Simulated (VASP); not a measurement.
Values are calculated unless marked as measured or tabulated.
# Band structure: plain input against converged settings

Plain means here: the program's defaults. The error is the difference from a run with the tightest settings of the same material.

| Material | Functional | Tolerance | Band energies at the path's corners: error (eV) | Gap on the path: error (eV) | Worst error over its tolerance |
|---|---|---|---|---|---|
| MgTe (P6_3mc) | PBEsol | band energies at the path's corners within 0.02 eV; gap on the path within 0.01 eV | 0.011 | 0.007 | 0.7 |
| Si (Fd-3m) | TB-mBJ | band energies at the path's corners within 0.006 eV; gap on the path within 0.003 eV | 0.0473 | 0.0461 | 15 |
| BN (sheet) | LDA | band energies at the path's corners within 0.1 eV; gap on the path within 0.05 eV | 0.07 | 0.001 | 0.72 |
| ZnO (P6_3/mmc) | PBEsol | band energies at the path's corners within 0.02 eV; gap on the path within 0.01 eV | 0.017 | 0.014 | 1.4 |
| CdS (P3m1) | PBEsol | band energies at the path's corners within 0.006 eV; gap on the path within 0.003 eV | 0.0283 | 0.0284 | 9.5 |
| I (Cmce) | PBE | band energies at the path's corners within 0.02 eV; gap on the path within 0.01 eV | 0.025 | 0.020 | 2 |
| BeSe (F-43m) | TB-mBJ | band energies at the path's corners within 0.1 eV; gap on the path within 0.05 eV | 0.02 | 0.003 | 0.2 |
| CaSe (Fm-3m) | PBEsol | band energies at the path's corners within 0.02 eV; gap on the path within 0.01 eV | 0.016 | 0.011 | 1.1 |
| MoS₂ (sheet) | revPBE | band energies at the path's corners within 0.02 eV; gap on the path within 0.01 eV | 0.008 | 0.006 | 0.65 |
| K₂S (Fm-3m) | LAK | band energies at the path's corners within 0.006 eV; gap on the path within 0.003 eV | 0.0165 | 0.0008 | 2.8 |

6 of the 10 plain inputs miss the tolerance; the largest miss is Si (Fd-3m), at 15 times it.

Wall times: TB-mBJ relaxation (2 runs, 2 atoms), 10 to 27 min each; LDA relaxation (2 atoms), 23 min; PBE relaxation (4 atoms), 26 min; PBEsol relaxation (2 runs, 2 to 4 atoms), 21 to 38 min each; revPBE relaxation (3 atoms), 37 min; PBEsol relaxation with spin-orbit coupling (2 runs, 2 to 4 atoms), 26 to 76 min each; LAK relaxation (3 atoms), 97 min. They ran on one MPI rank of various AMD EPYC and Intel Xeon processors. Launch command of the longest: `mpirun -np 1 vasp_std > vasp.out`. Each time covers all that its run computed. The hosts were shared, so the times are rough.
